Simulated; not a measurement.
The system is Sn2Pt.

```
Pt Sn
1.0
     0.00000    3.21250    3.21250
     3.21250    0.00000    3.21250
     3.21250    3.21250    0.00000
Pt Sn
1 2
Direct
  0.00000 0.00000 0.00000
  0.75000 0.75000 0.75000
  0.25000 0.25000 0.25000
```

Base run:

```yaml
Program: an electronic-structure code
Functional: LDA
Potentials_or_basis: built-in PAW
Cutoff: "420 eV (not typed: the program's choice for these potentials)"
k_mesh: 5 × 5 × 5
Occupations: fermi-dirac, width 0.05 eV
Spin: spin-orbit coupling, no magnetisation
```

Its results: band gap on the k mesh none (metal or under the smearing width); pressure -1.6 GPa.

The run is repeated on the same cell with these changes: functional from LDA to PBE. What comes out?

Band gap on the k mesh none (metal or under the smearing width); pressure 5.8 GPa.

PBE binds less tightly than LDA, so the same cell stands under more pressure.

Caveats: the PAW data sets come from PBE, with cores solved anew for the run's functional, which leaves a small shift of forces and pressure (some runs).

Wall times with 3 atoms in the input: PBE band structure with spin-orbit coupling, 68 s; LDA band structure with spin-orbit coupling, 70 s. They ran on one thread of Intel Xeon at 2.3 GHz. The times give a sense of scale, and aren't a controlled comparison. The hosts were shared, so the times are rough. The program was a development build.
